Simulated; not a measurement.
The system is AlGaP2.

```xyz
4
Lattice="3.8655 0.0000 0.0000 0.0000 3.8655 0.0000 0.0000 0.0000 5.4556" Properties=species:S:1:pos:R:3 pbc="T T T"
Ga    0.0000    0.0000    0.0000
P     1.9327    0.0000    4.0896
P     0.0000    1.9327    1.3660
Al    1.9327    1.9327    2.7278
```

The cell comes from a database or a generator and needn't be the stable form of this composition.

Base run:

```yaml
Program: an electronic-structure code
Functional: PBE
Potentials_or_basis: all-electron LAPW, scalar-relativistic
Cutoff: 252 eV (chosen from the basis error)
Basis_error_allowed: 0.002 eV/atom
k_mesh: 7 × 7 × 5
Occupations: fermi-dirac, width 0.05 eV
Spin: no spin polarisation
```

Its results: band gap on the k mesh 1.63 eV, indirect (least direct gap 1.69 eV); pressure 2.0 GPa; largest force 0.054 eV/Å.

Problem. After a change of settings the same cell gave: band gap on the k mesh 1.92 eV, indirect (least direct gap 1.98 eV); pressure 0.2 GPa; largest force 0.016 eV/Å. Which change was it?
A. functional from PBE to r2SCAN
B. functional from PBE to LDA
C. functional from PBE to PBEsol

Solution. A.

r2SCAN gives the wider gap, since meta-GGAs in the generalised Kohn-Sham scheme recover part of the derivative discontinuity.

Wall times with 4 atoms in the input: PBE band structure, 21 s; PBEsol band structure, 22 s; LDA band structure, 23 s; r2SCAN band structure, 24 s. They ran on 2 threads of Arm Neoverse V2. This isn't a like-for-like benchmark. The hosts were shared, and the program was a development build.
